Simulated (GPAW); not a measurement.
Input of a GPAW 26.7.0 run:

run.py

```python
from ase import Atoms
from ase.dft.bandgap import bandgap
from ase.io import write
from ase.units import GPa
from gpaw import GPAW, PW, setup_paths

setup_paths.insert(0, '.')

atoms = Atoms(['Ba', 'C', 'C'],
              cell=[[-2.203521, 2.203521, 3.634493],
                    [2.203521, -2.203521, 3.634493],
                    [2.203521, 2.203521, -3.634493]],
              scaled_positions=[[0.0, 0.0, 0.0],
                                [0.412992, 0.412992, 0.0],
                                [0.587008, 0.587008, 0.0]],
              pbc=True)

calc = GPAW(mode=PW(800),
            xc='PBEsol',
            kpts={'size': (9, 9, 9), 'gamma': True},
            occupations={'name': 'fermi-dirac', 'width': 0.05},
            nbands=19,
            convergence={'density': 1e-05, 'energy': 1e-05},
            maxiter=150,
            txt='gpaw.txt')
atoms.calc = calc
energy = atoms.get_potential_energy()
forces = atoms.get_forces()
stress = atoms.get_stress()
calc.write('gs.gpw')
write('result.traj', atoms)
print(f'Energy: {energy:.6f} eV')
print('Forces (eV/A):')
print(forces.round(4))
print('Stress (GPa):', (stress / GPa).round(3))
print('Fermi level:', round(calc.get_fermi_level(), 4), 'eV')
print(f'Gap: {bandgap(calc)[0]:.4f} eV, direct: {bandgap(calc, direct=True)[0]:.4f} eV')
```

Potentials or basis: PAW data sets generated in the run's folder for this functional, pw.

Launch:

```console
$ gpaw-setup -f PBEsol Ba C
$ OMP_NUM_THREADS=1 python run.py
```

Predict the band gap on the k mesh.

1.56 eV, indirect (least direct gap 2.29 eV).

What does it give for the pressure?

-2.1 GPa.

Forces in eV/Å, atoms in the order of the input:
```
Ba   0.000  0.000  0.000
C    0.000  0.000  0.020
C    0.000  0.000 -0.020
```

Caveat: spin-orbit coupling is left out, which moves the levels of the heavy elements; an odd mesh through Γ misses points on the zone boundary, where band edges often lie.

The PBEsol single point behind this (3 atoms in its input) needed 67 s of wall time on one thread of Arm Neoverse V2. The host was shared, so the time is rough.
